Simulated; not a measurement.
**What is wrong with this input? (Hf3N2)**

Intended: Hf3N2, r2SCAN, plane waves and PAW. The input:

```yaml
crystal:
  lattice:
    - [1.594030058, 0.9203136831, 7.9652816906]
    - [-1.594030058, 0.9203136831, 7.9652816906]
    - [0.0, -1.8406273662, 7.9652816906]
  atoms:
    - { symbol: Hf, position: [0.999074, 0.999074, 0.999074] }
    - { symbol: Hf, position: [0.776915, 0.776915, 0.776915], spin: 2.0 }
    - { symbol: Hf, position: [0.222894, 0.222894, 0.222894] }
    - { symbol: "N", position: [0.387516, 0.387516, 0.387516] }
    - { symbol: "N", position: [0.502501, 0.502501, 0.502501] }
basis:
  ecutwfc: 500
kpoints:
  mp_grid: { grid: [12, 12, 12] }
hamiltonian:
  xc: r2scan
scf:
  occupations: { method: gaussian, width: 0.1 }
output:
  forces: true
  stress: true
  eigenvalues: true
  populations: true
magnetization:
  spin_polarized: false
```

Command:

```bash
dft run input.yaml --threads 1 --pin off --max-ram 2560MiB --backend cpu --events-out ev --progress --plain --runs-dir out
```

From the log:

```text
Error: inconsistent input (magnetization.spin_polarized): false but per-atom `spin:`, `per_species`, `initial_magnetization`, `magnetic_field`, or `spin_locking` is set
```

**Question.** What is the cause?
A. A Hubbard U on a species that isn't in the cell
B. Starting moments without spin polarisation
C. Lattice vectors converted from bohr twice
D. Lattice vectors in bohr read as angstrom
E. A key that the program doesn't know

**Answer.** B. Moments need two spin channels. The cure is the moments removed, as this run is meant to be without spin (a magnetic crystal would need spin polarisation switched on instead).

Mended input, as a difference:

```diff
 crystal:
   atoms:
-    - { symbol: Hf, position: [0.776915, 0.776915, 0.776915], spin: 2.0 }
+    - { symbol: Hf, position: [0.776915, 0.776915, 0.776915] }
-magnetization:
-  spin_polarized: false
```

The mended run converges, with a pressure of -2.02 GPa, a largest force of 0.099 eV/Å, no gap.

The mended run took 110 s on 1 thread of Intel(R) Xeon(R) 6975P-C (Granite Rapids) (shared host), peak memory 0.98 GiB.